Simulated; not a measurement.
Computed properties of ThMg$_{2}$

```
Mg Th
1.0
     0.00000    4.28500    4.28500
     4.28500    0.00000    4.28500
     4.28500    4.28500    0.00000
Mg Th
4 2
Direct
  0.12500 0.12500 0.12500
  0.62500 0.12500 0.12500
  0.12500 0.12500 0.62500
  0.12500 0.62500 0.12500
  0.50000 0.50000 0.50000
  0.75000 0.75000 0.75000
```

Atom numbers follow the list: Mg1, Mg2, Mg3, Mg4, Th5, Th6.

The cell is COD entry 2310956, as deposited and not checked against the literature; nothing was relaxed.

Spin–orbit coupling is left out, though it moves levels of the heavy atoms by tenths of an eV or more.

Methods: DFT, PBE, all-electron LAPW, scalar-relativistic; DFT, PBE, PAW with the program's default frozen-core files, scalar-relativistic.

For LAPW: a Γ-centred 6×6×6 k mesh, Fermi–Dirac smearing of 0.05 eV, basis error target 1 meV/atom, no spin polarisation. PAW takes a cutoff of 420 eV at this cell. The runs share mesh, smearing and spin set-up. Values come from LAPW unless marked.

```yaml
Löwdin_charges_with_1.35_e_of_the_cell_spilling_out_of_the_atomic_basis_so_their_sizes_and_signs_hang_on_that_basis: Mg1 0.93, Th5 -1.18 e
Density_of_states_at_the_Fermi_level_0.2_eV_bin: 6.88 states/eV per cell
Volume_per_atom: 26.23 Å³
```

(1) Pressure at this cell: what does the calculation give?

(2) Bader charges (from the PAW run): what does the calculation give?

(3) Band gap: what does the calculation give?

Results:

(1) -0.21 GPa.

(2) Mg1 +0.12, Th5 -0.23 e.

(3) none: bands cross the Fermi level, a metal.

Of two timed runs behind this (inputs of 6 atoms), the shorter took 18 s of wall time and the longer 20 s, on 2 threads (processor not recorded). The program was a development build.
